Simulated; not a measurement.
Crystal: CuPd (Skaergaardite).

```
Pd Cu
1.0
     2.98800    0.00000    0.00000
     0.00000    2.98800    0.00000
     0.00000    0.00000    2.98800
Pd Cu
1 1
Cartesian
  1.4940 1.4940 1.4940
  0.0000 0.0000 0.0000
```

```yaml
Program: an electronic-structure code
Task: relaxation of cell and atoms
Functional: PBEsol
Potentials_or_basis: built-in PAW
Cutoff: "420 eV (not typed: the program's choice for these potentials)"
k_mesh: 9 × 9 × 9
Occupations: fermi-dirac, width 0.05 eV
Spin: no spin polarisation
```

At the start: volume 13.34 Å³/atom.

How do energy, volume and symmetry change on relaxing?

It ends after 3 steps and the volume is 12.99 Å³/atom (-2.6 %); space group Pm-3m (No. 221, to 0.05 Å).

The path:
```
step  energy change (eV)  largest force (eV/Å)  volume (Å³)
   1              0.0000                0.0000        26.68
   2             -0.0104                0.0000        25.98
   3             -0.0100                0.0000        25.98
```

Final structure:
```
Pd Cu
1.0
     2.96172    0.00000    0.00000
     0.00000    2.96172    0.00000
     0.00000    0.00000    2.96172
Pd Cu
1 1
Direct
  0.50000 0.50000 0.50000
  0.00000 0.00000 0.00000
```

Caveat: the plane-wave basis is chosen anew once the cell has moved, so the energies of steps on either side of that aren't comparable; the PAW data sets come from PBE, with cores solved anew for the run's functional, which leaves a small shift of forces and pressure.

Cost: the PBEsol cell relaxation behind this (2 atoms in its input) took 2.6 s of wall time on 2 threads of Intel Xeon Platinum 8259CL (Skylake/Cascade Lake), with a peak memory of 0.38 GiB. The command was `dft run input.yaml --threads 2 --pin off --max-ram 5632MiB --backend cpu --events-out ev --progress --plain --runs-dir out`. The host was shared, and the program was a development build.
